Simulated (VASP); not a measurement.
# CSO (R3m) in VASP: G0W0 quasiparticle levels with PBEsol

Aim: the G0W0 quasiparticle levels of CSO with PBEsol.

Program: VASP 6.6.1. These are calculated values, not measurements. Logs are shortened: lines on timing, memory, paths and dates and some standing lists are left out, and cuts for length are marked.

## 1. Starting point

Symmetry: R3m, No. 160, trigonal system. Conventional cell: a = 6.588 Å, b = 6.588 Å, c = 6.071 Å, α = 90.00°, β = 90.00°, γ = 120.00°. S (site symmetry 3m) has 1 C at 1.56 Å as nearest neighbours. O (site symmetry 3m) has 1 C at 1.18 Å as nearest neighbours. Around C (site symmetry 3m) lie 1 O at 1.18 Å.

The cell comes from a database or a generator and needn't be the stable form of this composition.

## 2. G0W0 quasiparticle levels, PBEsol

Contents of POSCAR:

```
CSO
1.0
    3.2939890256      1.9017854506      2.0235195782
   -3.2939890256      1.9017854506      2.0235195782
    0.0000000000     -3.8035709013      2.0235195782
S O C
1 1 1
Direct
    0.5410040000      0.5410040000      0.5410040000
    0.9914930000      0.9914930000      0.9914930000
    0.7977030000      0.7977030000      0.7977030000
```

Contents of INCAR.step1:

```
SYSTEM = CSO
ALGO = Fast ; EDIFF = 1E-8
ENCUT = 500 ; GGA = PS
ISMEAR = 0 ; KPAR = 4
LASPH = .TRUE. ; LCHARG = .FALSE.
LREAL = .FALSE. ; LWAVE = .TRUE.
NELM = 80 ; PREC = Accurate
SIGMA = 0.01
```

Contents of INCAR.step2:

```
SYSTEM = CSO
ALGO = Exact ; EDIFF = 1E-8
ENCUT = 500 ; GGA = PS
ISMEAR = 0 ; ISTART = 1
KPAR = 4 ; LASPH = .TRUE.
LCHARG = .FALSE. ; LOPTICS = .TRUE.
LREAL = .FALSE. ; LWAVE = .TRUE.
NBANDS = 325 ; NELM = 1
PREC = Accurate ; SIGMA = 0.01
```

Contents of INCAR.step3:

```
SYSTEM = CSO
ALGO = EVGW0 ; EDIFF = 1E-8
ENCUT = 500 ; ENCUTGW = 150
GGA = PS ; ISMEAR = 0
ISTART = 1 ; KPAR = 4
LASPH = .TRUE. ; LCHARG = .FALSE.
LREAL = .FALSE. ; LWAVE = .FALSE.
NBANDS = 325 ; NBANDSGW = 16
NELMGW = 1 ; NOMEGA = 50
PREC = Accurate ; PRECFOCK = Fast
SIGMA = 0.01
```

Contents of KPOINTS:

```
k-points
0
G
  4 4 4
  0 0 0
```

Potentials or basis: VASP PAW PBE potentials, release 64 (S_GW, O_GW, C_GW).

Run with:

```sh
$ cat potpaw_PBE.64/S_GW/POTCAR potpaw_PBE.64/O_GW/POTCAR potpaw_PBE.64/C_GW/POTCAR > POTCAR
$ cp INCAR.step1 INCAR
$ mpirun -np 4 vasp_std > vasp.out
$ cp INCAR.step2 INCAR
$ mpirun -np 4 vasp_std > vasp.out
$ cp INCAR.step3 INCAR
$ mpirun -np 4 vasp_std > vasp.out
```

OUTCAR:

```text
SYSTEM = CSO
   EDIFF = 1E-8
   ENCUT = 500
   ENCUTGW = 150
   GGA = PS
   ISMEAR = 0
   ISTART = 1
   LASPH = .TRUE.
   LREAL = .FALSE.
   NELMGW = 1
   PREC = Accurate
   PRECFOCK = Fast

 ion  position               nearest neighbor table
   1  0.541  0.541  0.541-   3 1.56
   2  0.991  0.991  0.991-   3 1.18
   3  0.798  0.798  0.798-   2 1.18   1 1.56

  LATTYP: Found a trigonal (rhomboedric) cell.
 ALAT       =     4.3083387848
 COS(alpha) =    -0.1691079086

  Lattice vectors:

 A1 = (   3.2939890256,   1.9017854506,   2.0235195782)
 A2 = (  -3.2939890256,   1.9017854506,   2.0235195782)
 A3 = (   0.0000000000,  -3.8035709013,   2.0235195782)

Analysis of symmetry for initial positions (statically):
=====================================================================
 Subroutine PRICEL returns:
 Original cell was already a primitive cell.

 Routine SETGRP: Setting up the symmetry group for a
 trigonal (rhombohedral) supercell.

 Subroutine GETGRP returns: Found  6 space group operations
 (whereof  6 operations were pure point group operations)
 out of a pool of 12 trial point group operations.

The static configuration has the point symmetry C_3v.

Analysis of symmetry for dynamics (positions and initial velocities):
=====================================================================
 Subroutine PRICEL returns:
 Original cell was already a primitive cell.

 Routine SETGRP: Setting up the symmetry group for a
 trigonal (rhombohedral) supercell.

 Subroutine GETGRP returns: Found  6 space group operations
 (whereof  6 operations were pure point group operations)
 out of a pool of 12 trial point group operations.

The dynamic configuration has the point symmetry C_3v.

 Subroutine INISYM returns: Found  6 space group operations
 (whereof  6 operations are pure point group operations),
 and found     1 'primitive' translations

----------------------------------------------------------------------------------------

                                     Primitive cell

  volume of cell :      76.0575

  direct lattice vectors                    reciprocal lattice vectors
     3.293989026  1.901785451  2.023519578     0.151791641  0.087636945  0.164729483
    -3.293989026  1.901785451  2.023519578    -0.151791641  0.087636945  0.164729483
     0.000000000 -3.803570901  2.023519578     0.000000000 -0.175273890  0.164729483

  length of vectors
     4.308338785  4.308338785  4.308338785     0.240534278  0.240534278  0.240534278

  position of ions in fractional coordinates (direct lattice)
     0.541004000  0.541004000  0.541004000
     0.991493000  0.991493000  0.991493000
     0.797703000  0.797703000  0.797703000

  ion indices of the primitive-cell ions
   primitive index   ion index
                 1           1
                 2           2
                 3           3

----------------------------------------------------------------------------------------

 KPOINTS: k-points

Automatic generation of k-mesh.
 Grid dimensions read from file:
 generate k-points for:    4    4    4

 Generating k-lattice:

  Cartesian coordinates                     Fractional coordinates (reciprocal lattice)
     0.037947910  0.021909236  0.041182371     0.250000000  0.000000000 -0.000000000
    -0.037947910  0.021909236  0.041182371     0.000000000  0.250000000 -0.000000000
     0.000000000 -0.043818472  0.041182371    -0.000000000 -0.000000000  0.250000000

  Length of vectors
     0.060133569  0.060133569  0.060133569

  Shift w.r.t. Gamma in fractional coordinates (k-lattice)
     0.000000000  0.000000000  0.000000000

 Subroutine IBZKPT returns following result:
 ===========================================

 Found     13 irreducible k-points:

 Following reciprocal coordinates:
            Coordinates               Weight
  0.000000  0.000000  0.000000      1.000000
  0.250000  0.000000  0.000000      6.000000
  0.500000  0.000000  0.000000      3.000000
  0.250000  0.250000  0.000000      6.000000
  0.500000  0.250000  0.000000     12.000000
 -0.250000  0.250000  0.000000      6.000000
  0.500000  0.500000  0.000000      3.000000
  0.250000  0.250000  0.250000      2.000000
  0.500000  0.250000  0.250000      6.000000
 -0.250000  0.250000  0.250000      6.000000
  0.500000  0.500000  0.250000      6.000000
 -0.250000  0.500000  0.250000      6.000000
  0.500000  0.500000  0.500000      1.000000
   k-points           NKPTS =     13   k-points in BZ     NKDIM =     64   number of bands    NBANDS=    325
   number of dos      NEDOS =    301   number of ions     NIONS =      3
   total plane-waves  NPLWV =  32768
   dimension x,y,z NGX =    32 NGY =   32 NGZ =   32
   dimension x,y,z NGXF=    64 NGYF=   64 NGZF=   64
   ions per type =               1   1   1
   NGX,Y,Z   is equivalent  to a cutoff of  12.35, 12.35, 12.35 a.u.
   NGXF,Y,Z  is equivalent  to a cutoff of  24.70, 24.70, 24.70 a.u.
 SYSTEM =  CSO
   PREC   = accura    normal or accurate (medium, high low for compatibility)
   ISTART =      1    job   : 0-new  1-cont  2-samecut
   ICHARG =      0    charge: 1-file 2-atom 10-const
   ISPIN  =      1    spin polarized calculation?
   LNONCOLLINEAR =      F non collinear calculations
   LSORBIT =      F    spin-orbit coupling
   LASPH  =      T    aspherical Exc in radial PAW
   ENCUT  =  500.0 eV  36.75 Ry    6.06 a.u.   7.86  7.86  7.86*2*pi/ulx,y,z
   NELM   =     60;   NELMIN=  2; NELMDL=  0     # of ELM steps
   EDIFF  = 0.1E-07   stopping-criterion for ELM
   LREAL  =      F    real-space projection
   EDIFFG = 0.1E-06   stopping-criterion for IOM
   NSW    =      0    number of steps for IOM
   IBRION =     -1    ionic relax: 0-MD 1-quasi-New 2-CG
   NFREE  =      0    steps in history (QN), initial steepest desc. (CG)
   ISIF   =      0    stress and relaxation
   ISYM   =      3    0-nonsym 1-usesym 2-fastsym
   POTIM  = 0.5000    time-step for ionic-motion
   TEBEG  =    0.0;   TEEND  =   0.0 temperature during run
   PSTRESS=    0.0 pullay stress
   NELECT =      16.0000    total number of electrons
   NUPDOWN=      -1.0000    fix difference up-down
   EMIN   =  10.00;   EMAX   =-10.00  energy-range for DOS
   EFERMI =   0.00;   METHOD = LEGACY
   ISMEAR =     0;   SIGMA  =   0.01  broadening in eV -4-tet -1-fermi 0-gaus
   EFERMI_NEDOS =   21; number of points for ismear=-14 and -15
   IALGO  =     38    algorithm
   IMIX   =      4    mixing-type and parameters
     AMIX     =   0.40;   BMIX     =  1.00
     AMIX_MAG =   1.60;   BMIX_MAG =  1.00
  volume/ion in A,a.u.               =      25.35       171.09
  Fermi-wavevector in a.u.,A,eV,Ry     =   0.973645  1.839923 12.898118  0.947985
  Thomas-Fermi vector in A             =   2.104041
   LORBIT       =      0    0 simple, 1 ext, 2 COOP (PROOUT), +10 PAW based schemes
   GGA     = PS    functional components
   LHFCALC =     T    Hartree Fock is set to
   PRECFOCK=fast      Normal, Fast or Accurate (Low or Medium for compatibility)
   ENCUT4O =  -1.0   cutoff for four orbital integrals eV
   NKREDX  =     1    reduce k-point grid by
   NKREDY  =     1    reduce k-point grid by
   NKREDZ  =     1    reduce k-point grid by
   AEXX    =    1.0000 exact exchange contribution
   HFSCREEN=    0.0000 screening length (either q_TF or 0.3 A-1)
   HFSCREENC=   0.0000 screening length for correlation (either q_TF or 0.3 A-1)
   ENCUTFOCK=  -1.0 apply spherical cutoff to Coloumb kernel
   IVDW    =     0    specifies the selected vdW correction
   LEPSILON=     F    determine dielectric tensor
   LRPA    =     F    only Hartree local field effects (RPA)
   LRPAFORCE           =     F    calculate RPA forces
   ENCUTGW             = 150.0    cutoff for response function in eV
   ENCUTGWSOFT         = 120.0    soft cutoff for Coulomb kernel in GW response function in eV
   ENCUTLF             =  -1.0    cutoff for local field effects
   NELMGW              =     1    number of iterations in solving QP/BSE equation
   NELMHF              =     1    number of iterations in the inner HF iteration
   NKREDLFX            =     1    NKREDLFY  =   1   NKREDLFZ  =   1
 non-spin polarized calculation
 Gauss-broadening in eV      SIGMA  =   0.01
  energy-cutoff  :      500.00
  volume of cell :       76.06
 maximum number of plane-waves:      1942
  NGX = 18; NGY = 18; NGZ = 18
   NGX = 15   NGY = 15   NGZ = 15
 maximum number of plane-waves:       324
 NGX is ok and might be reduce to    18

 QP shifts <psi_nk| G(iteration)W_0 |psi_nk>: iteration 1
 for sc-GW calculations column KS-energies equals QP-energies in previous step
 and V_xc(KS)=  KS-energies - (<T + V_ion + V_H > + <T+V_H+V_ion>^1  + <V_x>^1)

 k-point   1 :       0.0000    0.0000    0.0000
  band No.  KS-energies  QP-energies   sigma(KS)   V_xc(KS)     V^pw_x(r,r')   Z            occupation Imag(sigma)

      1     -23.7818     -26.6217     -24.3095     -19.9727     -31.8746       0.6548       2.0000       1.2696
      2     -16.0025     -18.8278     -17.7885     -15.0888     -23.5680       1.0465       2.0000       2.1752
      3      -9.0082     -11.0474     -19.9208     -17.0457     -24.3650       0.7092       2.0000       0.1847
      4      -6.7947      -8.6050     -19.2842     -16.7969     -22.4718       0.7278       2.0000       0.1658
      5      -6.7947      -8.6050     -19.2842     -16.7969     -22.4718       0.7278       2.0000       0.1658
      6      -6.6766      -8.8326     -18.7731     -15.9960     -21.3899       0.7763       2.0000       0.0941
[... 8 lines left out ...]
     15      10.5045      11.5285      -6.0722      -7.1939      -2.3920       0.9129       0.0000      -0.3938
     16      10.5045      11.5285      -6.0722      -7.1939      -2.3920       0.9129       0.0000      -0.3938

 k-point   2 :       0.2500    0.0000    0.0000
  band No.  KS-energies  QP-energies   sigma(KS)   V_xc(KS)     V^pw_x(r,r')   Z            occupation Imag(sigma)

      1     -23.7777     -26.6213     -24.3201     -19.9835     -31.8838       0.6557       2.0000       1.2705
      2     -15.9975     -18.7909     -17.7837     -15.0895     -23.5706       1.0368       2.0000       2.1696
      3      -8.8409     -10.8753     -20.2951     -17.4475     -24.7824       0.7144       2.0000       0.1792
      4      -7.0460      -9.0589     -18.5171     -15.8231     -21.4269       0.7472       2.0000       0.1368
      5      -6.8057      -8.7951     -18.7206     -16.0699     -21.5454       0.7505       2.0000       0.1303
      6      -6.8014      -8.6114     -19.2622     -16.7732     -22.4542       0.7272       2.0000       0.1668
[... 8 lines left out ...]
     15      10.0952      11.3454      -6.5608      -8.0725      -3.0311       0.8270       0.0000      -0.1497
     16      10.3946      11.2659      -5.4934      -6.4873      -1.9522       0.8766       0.0000      -0.3110
[... 188 lines left out ...]
      5      -7.0223      -8.9688     -18.4271     -15.7880     -21.3619       0.7375       2.0000       0.1508
      6      -6.9751      -8.8029     -18.8446     -16.3178     -22.0386       0.7234       2.0000       0.1745
[... 8 lines left out ...]
     15       8.8496       9.8490      -6.1582      -7.3699      -2.7769       0.8247       0.0000      -0.1157
     16      10.8464      12.2684      -7.5404      -9.1294      -3.5280       0.8948       0.0000      -0.4117

 k-point  13 :       0.5000    0.5000    0.5000
  band No.  KS-energies  QP-energies   sigma(KS)   V_xc(KS)     V^pw_x(r,r')   Z            occupation Imag(sigma)

      1     -23.7616     -26.6480     -24.3581     -20.0216     -31.9160       0.6656       2.0000       1.2663
      2     -15.9219     -18.6667     -17.8320     -15.1800     -23.6230       1.0350       2.0000       2.1157
      3      -8.7000     -10.6962     -20.7486     -17.9469     -25.3438       0.7125       2.0000       0.1784
      4      -7.1464      -9.3930     -17.7190     -14.8300     -20.1496       0.7776       2.0000       0.0954
      5      -7.1255      -8.9635     -18.5422     -15.9890     -21.7458       0.7199       2.0000       0.1825
      6      -7.1255      -8.9635     -18.5422     -15.9890     -21.7458       0.7199       2.0000       0.1825
[... 8 lines left out ...]
     15       9.7028      10.5935      -5.9099      -6.9897      -2.4760       0.8248       0.0000      -0.1288
     16       9.7028      10.5935      -5.9099      -6.9897      -2.4760       0.8248       0.0000      -0.1288
```

Wall time 3 min (4 MPI ranks of Intel Xeon 6975P-C (Granite Rapids), shared host); peak memory 1.2 GiB.

What came out:

- Band gap on the k mesh, mean-field level: 4.95 eV, indirect (least direct gap 5.07 eV)
- Quasiparticle gap: 9.02 eV
- Least direct quasiparticle gap: 9.18 eV

Caveat: the cutoff is under 1.25 times the usual one of these potentials, so pressure, stress and relaxed cells hold a basis-set (Pulay) error; bands, screening cutoff and mesh are small and nothing is extrapolated, so the quasiparticle values aren't converged; the standard files for N, O and F lose accuracy on very short bonds; the PAW data sets were made with another functional, which shifts forces and pressure a little.

## 3. The reference run

An earlier run on the cell as given: functional PBEsol; potentials or basis VASP PAW PBE potentials, release 64 (S, O, C); cutoff 520 eV; k mesh 7 × 7 × 7; occupations fermi-dirac, width 0.05 eV; no spin polarisation.

- Pressure: -0.5 GPa
- Largest force: 0.198 eV/Å
- Band gap on the k mesh: 4.91 eV, indirect (least direct gap 5.05 eV)
